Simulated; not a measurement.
**TaC: response to strain**

Aim: deform TaC (equal xx and yy strain of -3 %) and compute stress, forces and field gradients with LAPW, PAW and all-electron datasets made for the crystal.

Method: DFT PBE, scalar-relativistic.

## 1. The starting structure

The structure is cubic, space group Fm-3m (No. 225). The conventional cell has a = 4.454 Å, b = 4.454 Å, c = 4.454 Å, α = 90.00°, β = 90.00°, γ = 90.00°. Ta (site symmetry m-3m) is surrounded by 6 C at 2.23 Å. Around C (site symmetry m-3m) lie 6 Ta at 2.23 Å.

Coordinates:

```cif
data_structure
_symmetry_space_group_name_H-M 'P 1'
_symmetry_Int_Tables_number 1
_cell_length_a 3.1495
_cell_length_b 3.1495
_cell_length_c 3.1495
_cell_angle_alpha 60.000
_cell_angle_beta 60.000
_cell_angle_gamma 60.000
_cell_volume 22.09
loop_
_atom_site_label
_atom_site_type_symbol
_atom_site_fract_x
_atom_site_fract_y
_atom_site_fract_z
_atom_site_occupancy
Ta1 Ta 0.00000 0.00000 0.00000 1
C1 C 0.50000 0.50000 0.50000 1
```

Atoms are numbered in the order of the input: Ta1, C2.

## 2. After the deformation

Space group Fm-3m before, I4/mmm after.

## 3. All-electron LAPW

File input.yaml:

```yaml
crystal:
  lattice:
    - [0.0, 2.16019, 2.227]
    - [2.16019, 0.0, 2.227]
    - [2.16019, 2.16019, 0.0]
  atoms:
    - { symbol: Ta, position: [0.0, 0.0, 0.0] }
    - { symbol: C, position: [0.5, 0.5, 0.5] }
kpoints:
  mp_grid: { grid: [13, 13, 13] }
  band_path:
    path:
      - [0.0, 0.0, 0.0]
      - [0.0, 0.5, 0.5]
      - [0.25, 0.75, 0.5]
      - [0.0, 0.5, 0.0]
      - [0.0, 0.0, 0.0]
      - [0.5, 0.5, 0.0]
      - [0.3676125, 0.6323875, 0.0]
      - [-0.3676125, 0.3676125, 0.0]
      - [0.0, 0.0, 0.0]
    npoints: 5
scf:
  occupations: { method: fermi_dirac, width: 0.08 }
hamiltonian:
  xc: pbe
  pseudopotentials: { kind: all_electron, lapw: { basis_error: 0.00025 } }
output:
  forces: true
  stress: true
  eigenvalues: true
```

Run with:

```
$ dft run input.yaml --threads 1 --pin off --max-ram 3072MiB --backend cpu --events-out ev --progress --plain --runs-dir out
```

The program printed (excerpt; [...] marks lines left out):

```text
LAPW: plane waves up to 10.386 Å⁻¹, error target 2.5e-4 eV per atom; small_component_spin mean_spin; C in spheres of 0.886 Å, 6 of its electrons in bands, Dirac shells []; Ta in spheres of 1.274 Å, 45 of its electrons in bands, Dirac shells []
[...]
Pseudopotentials: kind: all_electron
Pseudopotential: Ta, LAPW, valence charge 45, Koelling and Harmon's equation, gaussian nucleus
Pseudopotential: C, LAPW, valence charge 6, Koelling and Harmon's equation, gaussian nucleus
Functional definition: PBE
[...]
Crystal: 2 atoms, lattice volume = 20.784 Å³
Basis set: ecut = 410.94710427122385 eV, 395 PW (Γ), exchange–correlation at level 2
Bands: 31, of which v1, the nominal top of the filled ones, is band 26 counted from 1 (25 counted from 0)
Symmetry: 16 space group operations
Space group: I4/mmm (ITA 139), of the structure as read, at distance tolerance 2.7e-5 Å
k-points: 196 of 2197
[...]
SCF iter   1: F=—  HF=-425609.100095 eV  |F-HF|=—  |Δ(HF+E_count)|=         —  Δρ=1.48e-1  dr2=5.68e0  ethr=1.11e-2  ⟨swp⟩=2.0  Hψ=37645  notcnv=0
[...]
the basis was enlarged: its passes take 1.1 MiB over the memory plan, 1 of 1 planned eigensolver slots
[...]
SCF iter  10: F=-425606.996881 eV  HF=-425606.996881 eV  |F-HF|=7.51e-8  |Δ(HF+E_count)|=   1.05e-8  Δρ=1.35e-5  dr2=4.57e-8  ethr=1.64e-10  ⟨swp⟩=3.0  Hψ=18551  notcnv=0
[...]
NSCF: frozen V_eff on 41 k-points
SCF converged after 10 iterations
Free energy (F): -425606.996881 eV
[...]
E sigma→0 (E₀):  -425606.991300 eV
Entropy (-TS):   -0.011161 eV (-5.580 meV/atom)
Fermi energy:    26.847146 eV
[...]
--- Forces (eV/Å), atoms counted from 1 ---
  atom   1  Ta     0.00000000    -0.00000000     0.00000000
  atom   2  C      0.00000000     0.00000000    -0.00000000
[...]
--- Stress (GPa, compression-positive) ---
       37.564527       0.000000       0.000000
        0.000000      37.564527      -0.000000
        0.000000      -0.000000      12.090635
  P = ⅓ Tr σ = 29.0732 GPa (290.732 kbar)
--- Band table (eV; the first three rows and the last of 196) ---
[...]
```

Wall time 80 s (1 thread of Arm Neoverse V1, shared host); peak memory 0.82 GiB.

This run gives: pressure 29.07 GPa; no gap.

## 4. PAW with frozen cores

File input.yaml:

```yaml
crystal:
  lattice:
    - [0.0, 2.16019, 2.227]
    - [2.16019, 0.0, 2.227]
    - [2.16019, 2.16019, 0.0]
  atoms:
    - { symbol: Ta, position: [0.0, 0.0, 0.0] }
    - { symbol: C, position: [0.5, 0.5, 0.5] }
kpoints:
  mp_grid: { grid: [13, 13, 13] }
scf:
  occupations: { method: fermi_dirac, width: 0.08 }
hamiltonian:
  xc: pbe
  pseudopotentials: { kind: paw }
output:
  forces: true
  stress: true
  eigenvalues: true
  efg: { contact_densities: true }
```

Run with:

```
$ dft run input.yaml --threads 1 --pin off --max-ram 3072MiB --backend cpu --events-out ev --progress --plain --runs-dir out
```

The program printed (excerpt; [...] marks lines left out):

```text
Ta: output.efg is read without spin–orbit coupling, which moves field gradients at and beside such atoms by some per cent and up to a factor of two; PAW files take it under magnetization.noncollinear and magnetization.spin_orbit
[...]
Pseudopotentials: kind: paw
Pseudopotential: Ta, paw, valence charge 13, recommended cutoff 420 eV (normal)
Pseudopotential: C, paw, valence charge 4, recommended cutoff 420 eV (normal)
[... 1 set-up line as earlier in the session ...]
[...]
Crystal: 2 atoms, lattice volume = 20.784 Å³
Basis set: ecut = 420 eV, 411 PW (Γ), exchange–correlation on 48×48×48 points (8 copies of the dense FFT grid, shifted against one another)
Bands: 13, of which v1, the nominal top of the filled ones, is band 9 counted from 1 (8 counted from 0)
[... 2 set-up lines as earlier in the session ...]
k-points: 196 of 2197
[...]
--- Forces (eV/Å), atoms counted from 1 ---
  atom   1  Ta    -0.00000000     0.00000000    -0.00000000
  atom   2  C      0.00000000     0.00000000     0.00000000
[...]
--- Stress (GPa, compression-positive) ---
       37.967837       0.000000       0.000000
        0.000000      37.967837       0.000000
        0.000000       0.000000      12.275099
  P = ⅓ Tr σ = 29.4036 GPa (294.036 kbar)
--- PAW observables at the nuclei: V_zz in 10²¹ V/m², potentials from the cell's mean, atoms counted from 1 ---
  atom   1  Ta V_zz =   +15.792659   η = 0.0000   by run symmetry: allowed
            electrostatic potential = -14502.531375 V   contact ρ = 8154457.822785 e/Å³
  atom   2  C  V_zz =    +0.519388   η = 0.0000   by run symmetry: allowed
            electrostatic potential = -432.774935 V   contact ρ = 868.552130 e/Å³
--- Band table (eV; the first three rows and the last of 196) ---
  k-point 0: bands = ["-47.1792", "-13.4569", "-13.4325", "-13.4325", "6.1638", "19.6909", "20.0786", "20.0786", "20.7294", "20.9294", "20.9294", "21.8553", "22.3470"]
[...]
```

Wall time 5.2 s (1 thread of Arm Neoverse V1, shared host); peak memory 0.38 GiB.

In short: pressure 29.40 GPa; no gap; Vzz Ta1 15.79 (η = 0.00), C2 0.52 (η = 0.00) (10²¹ V/m²).

## 5. Datasets made for this crystal

input.yaml, as its differences from that of step 4:

```diff
@@ -14,3 +14,3 @@
   xc: pbe
-  pseudopotentials: { kind: paw }
+  pseudopotentials: { kind: all_electron, datasets: crystal }
 output:
```

Run with:

```
$ dft run input.yaml --threads 1 --pin off --max-ram 3072MiB --backend cpu --events-out ev --progress --plain --runs-dir out
```

The program printed (excerpt; [...] marks lines left out):

```text
[...]
band count auto-derived: 22 (N_el = 31.0; filled up to band 16; 20 by the electrons, moments and atoms)
Ta: output.efg is read without spin–orbit coupling, which moves field gradients at and beside such atoms by some per cent and up to a factor of two; PAW files take it under magnetization.noncollinear and magnetization.spin_orbit
[...]
[... 1 set-up line as earlier in the session ...]
Pseudopotential: Ta, paw, valence charge 27, recommended cutoff 480 eV (normal), Koelling and Harmon's equation, gaussian nucleus
Pseudopotential: C, paw, valence charge 4, recommended cutoff 480 eV (normal), Koelling and Harmon's equation, gaussian nucleus
[... 1 set-up line as earlier in the session ...]
[...]
Crystal: 2 atoms, lattice volume = 20.784 Å³
Basis set: ecut = 480 eV, 531 PW (Γ), exchange–correlation on 48×48×48 points (8 copies of the dense FFT grid, shifted against one another)
[...]
  atom   1  Ta    -0.00000000     0.00000000     0.00000000
  atom   2  C      0.00000000     0.00000000     0.00000000
[...]
--- Stress (GPa, compression-positive) ---
       37.568057       0.000000       0.000000
        0.000000      37.568057       0.000000
        0.000000       0.000000      12.095055
  P = ⅓ Tr σ = 29.0771 GPa (290.771 kbar)
--- PAW observables at the nuclei: V_zz in 10²¹ V/m², potentials from the cell's mean, atoms counted from 1 ---
  atom   1  Ta V_zz =   +14.968219   η = 0.0000   by run symmetry: allowed
            electrostatic potential = -14502.190781 V   contact ρ = 8150597.649947 e/Å³
  atom   2  C  V_zz =    +0.531005   η = 0.0000   by run symmetry: allowed
            electrostatic potential = -432.753500 V   contact ρ = 868.700819 e/Å³
--- Band table (eV; the first three rows and the last of 196) ---
  k-point 0: bands = ["-41.7816", "-8.0509", "-8.0282", "-8.0282", "6.4703", "6.4809", "6.4834", "6.4834", "6.5394", "6.5422", "6.5422", "11.5953", "25.1211", "25.5091", "25.5091", "26.1716", "26.3723", "26.3723", "27.2813", "27.7706"]
[...]
```

It took 35 s on 1 thread of Arm Neoverse V1, shared host; peak memory 0.79 GiB.

Read from it: pressure 29.08 GPa; no gap; Vzz Ta1 14.97 (η = 0.00), C2 0.53 (η = 0.00) (10²¹ V/m²).

## 6. Stress and forces compared

Stress (GPa, compression positive):

```
          method     xx     yy     zz    yz    xz    xy
            LAPW  37.56  37.56  12.09  0.00  0.00  0.00
             PAW  37.97  37.97  12.28  0.00  0.00  0.00
crystal datasets  37.57  37.57  12.10  0.00  0.00  0.00
```

| method | pressure (GPa) | Vzz Ta1 (10²¹ V/m²) | Vzz C2 (10²¹ V/m²) | SCF cycles, all passes |
| --- | --- | --- | --- | --- |
| LAPW | 29.07 | – | – | 10 |
| PAW | 29.40 | 15.79 | 0.52 | 6 |
| crystal datasets | 29.08 | 14.97 | 0.53 | 10 |

## 7. Summary of results

```
                                 quantity                                              value
                                 pressure  LAPW 29.07, PAW 29.40, crystal datasets 29.08 GPa
largest shear or deviatoric stress (LAPW)                                          16.98 GPa
```

What this shows: The largest part of the stress beyond the pressure is 16.98 GPa in size, in the zz component; the atoms are carried along and not relaxed. No run of the undeformed cell stands beside it, so the pressure holds what the given cell had before the change. PAW: stress within 0.40 GPa of LAPW. Crystal datasets: stress within 0.01 GPa of LAPW. Spin-orbit coupling is left out, though the cell holds Ta; in elements this heavy it can shift bands and gaps by tenths of an eV.
